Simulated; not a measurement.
Input and command of a plane-wave DFT calculation:

```yaml
crystal:
  lattice:
    - [2.7774223936, 1.6035455667, 4.5414128263]
    - [-2.7774223936, 1.6035455667, 4.5414128263]
    - [0.0, -3.2070911332, 4.5414128264]
  atoms:
    - { symbol: Li, position: [0.5, 0.5, 0.5] }
    - { symbol: Nb, position: [0.0, 0.0, 0.0] }
    - { symbol: F, position: [0.2389644603, 0.7524071506, 0.2562256803] }
    - { symbol: F, position: [0.2384568823, 0.222388707, 0.7695933437] }
    - { symbol: F, position: [0.7524209022, 0.2562371179, 0.2389525965] }
    - { symbol: F, position: [0.7610355397, 0.2475928494, 0.7437743197] }
    - { symbol: F, position: [0.7615431177, 0.777611293, 0.2304066563] }
    - { symbol: F, position: [0.2475790978, 0.7437628821, 0.7610474035] }
basis:
  ecutwfc: 420
kpoints:
  mp_grid: { grid: [6, 6, 6] }
hamiltonian:
  xc: pbesol
scf:
  occupations: { method: gaussian, width: 0.05 }
output:
  forces: true
  stress: true
  eigenvalues: true
  write_density: true
  write_potential: true
  elf: true
  volumetric_format: npy
```

```bash
dft run input.yaml --threads 2 --pin off --max-ram 5120MiB --backend cpu --events-out ev --progress --plain --runs-dir out
```

Processor: Arm Neoverse V1, 2 threads, on a host shared with other jobs.

Problem. How long does it run, and how much memory does it take?

Solution. About 18 s on 2 threads of Arm Neoverse V1 (shared host), peak memory 0.63 GiB. It solves 37 bands at 112 k points (the mesh reduced by the symmetry that the task leaves, which can be less than the crystal's) with about 2421 plane waves, in 8 SCF iterations.
